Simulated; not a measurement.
Method: DFT PBE, scalar-relativistic, plane waves, PAW. All cells share a 420 eV cutoff and Γ-centred k meshes spaced at most about 0.3 Å⁻¹ (about 0.25 or finer for metals, 2π included). No spin polarisation.

Temperature and zero-point effects are left out.

Question: Order these relaxed structures of NaGa4 by energy, lowest first, with the energy over the lowest of them.
A.

Space group P6/mmm (No. 191). a = 4.413 Å, b = 4.413 Å, c = 6.873 Å, α = 90.00°, β = 90.00°, γ = 120.00°
```tsv
atom	site	symmetry	x	y	z
Na	1a	6/mmm	0.0000	0.0000	0.0000
Ga	4h	3m.	0.3333	0.6667	0.6981
```

B.

Space group I4/mmm (No. 139). a = 4.273 Å, b = 4.273 Å, c = 11.336 Å, α = 90.00°, β = 90.00°, γ = 90.00°
```csv
atom,site,symmetry,x,y,z
Na,2a,4/mmm,0.0000,0.0000,0.0000
Ga,4e,4mm,0.0000,0.0000,0.3893
Ga,4d,-4m2,0.0000,0.5000,0.2500
```

C.

Space group P4/mmm (No. 123). a = 6.052 Å, b = 6.052 Å, c = 3.037 Å, α = 90.00°, β = 90.00°, γ = 90.00°
```tsv
atom	site	symmetry	x	y	z
Na	1c	4/mmm	0.5000	0.5000	0.0000
Ga	4m	m2m.	0.2962	0.0000	0.5000
```

D.

Space group Im-3m (No. 229). a = 6.283 Å, b = 6.283 Å, c = 6.283 Å, α = 90.00°, β = 90.00°, γ = 90.00°
| atom | site | symmetry | x | y | z |
| --- | --- | --- | --- | --- | --- |
| Na | 2a | m-3m | 0.0000 | 0.0000 | 0.0000 |
| Ga | 8c | .-3m | 0.2500 | 0.2500 | 0.2500 |

Answer: B (0 meV/atom), A (113 meV/atom), C (150 meV/atom), D (573 meV/atom). Counting all near atoms (those within 1.25 times the shortest distance at each site; a plus sign parts nearer from farther groups; a slash parts the counts of unlike sites): B has Na 16, Ga 5/4+4; A has Na 12, Ga 4; C has Na 2+16, Ga 3+2; D has Na 8, Ga 2+6. Origin: A, C and D, invented; B, reached from a cell as deposited in COD, among other starts.

Cells relaxed within their symmetry can be saddle points. Some candidate types were left out of the draw beforehand, so a known form may be missing.
